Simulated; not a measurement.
The system is SrGaSnH.

```xyz
4
Lattice="4.4829 0.0000 0.0000 -2.2414 3.8823 0.0000 0.0000 0.0000 5.1912" Properties=species:S:1:pos:R:3 pbc="T T T"
Sn    0.0000    2.5882    2.3469
Sr    0.0000    0.0000    0.0000
Ga    2.2415    1.2941    3.1178
H     2.2415    1.2941    4.8621
```

| Property | Result |
| --- | --- |
| Program | unnamed code |
| Task | relaxation of cell and atoms |
| Functional | PBE |
| Dispersion | D4 |
| Potentials or basis | built-in PAW |
| Cutoff | 420 eV (not typed: the program's choice for these potentials) |
| k mesh | 7 × 7 × 5 |
| Occupations | fermi-dirac, width 0.05 eV |
| Spin | no spin polarisation |

At the start: volume 22.59 Å³/atom.

How do energy, volume and symmetry change on relaxing?

It ends after 6 steps and the volume is 21.56 Å³/atom (-4.6 %); space group P3m1 (No. 156, to 0.05 Å).

The path:
```csv
step,energy change (eV),largest force (eV/Å),volume (Å³)
1,0.0000,0.0401,90.35
2,-0.0171,0.1990,86.31
3,-0.0239,0.0463,86.24
4,-0.0241,0.0219,86.27
5,-0.0242,0.0073,86.23
6,-0.0231,0.0068,86.23
```

Final structure:
```yaml
crystal:
  lattice:
    - [4.44331, 0.00000, 0.00000]
    - [-2.22165, 3.84802, 0.00000]
    - [0.00000, 0.00000, 5.04327]
  atoms:
    - { symbol: Sn, position: [0.33333, 0.66667, 0.44804] }
    - { symbol: Sr, position: [0.00000, 0.00000, 0.99856] }
    - { symbol: Ga, position: [0.66667, 0.33333, 0.59883] }
    - { symbol: H, position: [0.66667, 0.33333, 0.94387] }
```

Caveat: the plane-wave basis is chosen anew once the cell has moved, so the energies of steps on either side of that aren't comparable.

The PBE+D4 cell relaxation behind this (4 atoms in its input) took 33 s on 2 threads of Arm Neoverse V2, with a peak memory of 0.39 GiB. The command was `dft run input.yaml --threads 2 --pin off --max-ram 5632MiB --backend cpu --events-out ev --progress --plain --runs-dir out`. The host was shared, so the time is rough. The program was a development build.
